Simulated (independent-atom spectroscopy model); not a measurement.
**Na₂MgSn: X-ray fluorescence**

Material: Na₂MgSn, density 2.817 g/cm³ (from a cell in the Crystallography Open Database). Simulated primary fluorescence of a thick homogeneous sample (Sherman equation, xraylib cascade cross sections); no secondary enhancement or detector response. Only a fixed set of main lines is modelled (Kα, Kβ; from Sc Lℓ, Lη, Lα, Lβ1-4,6,15, Lγ1-3; from Gd Mα and Mβ, which are rough), and Siegbahn partners within 80 eV are merged at their weighted mean. Lines under 1 keV or 0.3 % are left out.

Input settings:

```yaml
task: "xrf"
elements: ["Na", "Mg", "Sn"]
counts: [2, 1, 1]
density: 2.817   # g/cm^3
photon_energy: 30.0   # keV
incidence_angle: 45   # deg
take_off_angle: 45   # deg
```

Conditions: 30 keV photons, incidence 45°, take-off 45° from the surface.

| energy (keV) | assignment | relative intensity | depth (μm) |
| --- | --- | --- | --- |
| 3.443 | Sn Lα1,2 | 0.68 | 5.7 |
| 3.663 | Sn Lβ1 | 0.41 | 6.6 |
| 25.044 | Sn Kα2 | 53.2 | 74 |
| 25.271 | Sn Kα1 | 100.0 | 74 |
| 28.471 | Sn Kβ1,3 | 30.0 | 79 |
| 29.111 | Sn Kβ2 | 5.7 | 80 |

The depth is the 1/e sampling depth of each line in this geometry.

No peak is listed for Na, Mg: its lines are not excited, lie outside the range or fall under the cut.
